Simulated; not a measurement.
Band structure of SiF$_{4}$

```xyz
5
Lattice="-2.7050 2.7050 2.7050 2.7050 -2.7050 2.7050 2.7050 2.7050 -2.7050" Properties=species:S:1:pos:R:3 pbc="T T T"
Si    0.0000    0.0000    0.0000
F     0.9305    0.9305    0.9305
F    -1.7745    1.7745    1.7745
F     1.7745    1.7745   -1.7745
F     1.7745   -1.7745    1.7745
```

Atom numbers follow the list: Si1, F2, F3, F4, F5.

The geometry is COD entry 1010134, unchecked; take it as a test cell. It is an old determination, and later ones may differ.

Theory: DFT, PBE, all-electron LAPW, scalar-relativistic.

The runs use a Γ-centred 7×7×7 k mesh, Fermi–Dirac smearing of 0.02 eV, basis error target 1 meV/atom, no spin polarisation.

Points in fractions of the reciprocal vectors of this cell: Γ (0, 0, 0), H (0.5, -0.5, 0.5), N (0, 0, 0.5), P (0.25, 0.25, 0.25). The path joins them by straight lines in the order Γ–H–N–Γ–P–H–P–N; legs that retrace an earlier one aren't tabulated. Energies are in eV from the top of the valence band.

Task: Is there a gap, and where are the band edges?

Result: 7.37 eV, indirect from H (0.5, -0.5, 0.5) to Γ.

Task: List the levels between -20 and 10 eV at the symmetry points.

Result: 
Γ: -4.68, -3.34 (×3), -0.93 (×2), -0.77 (×3), -0.67 (×3), 7.37
H: -5.24, -2.56 (×3), -1.87 (×2), -1.46 (×3), 0.00 (×3)
N: -4.99, -3.40, -2.97, -2.55, -1.63, -1.45, -1.26, -1.00, -0.87, -0.46, -0.29, -0.15, 9.51
P: -4.95, -3.08 (×3), -1.25 (×2), -1.13 (×3), -0.30 (×3), 9.82

Time and hardware: the run behind this (5 atoms in its input) needed 97 s on 2 threads of Arm Neoverse V1, with a peak memory of 0.51 GiB. The command was `dft run input.yaml --threads 2 --pin off --max-ram 6144MiB --backend cpu --events-out ev --progress --plain --runs-dir out`. The host was shared with other jobs. The program was a development build.
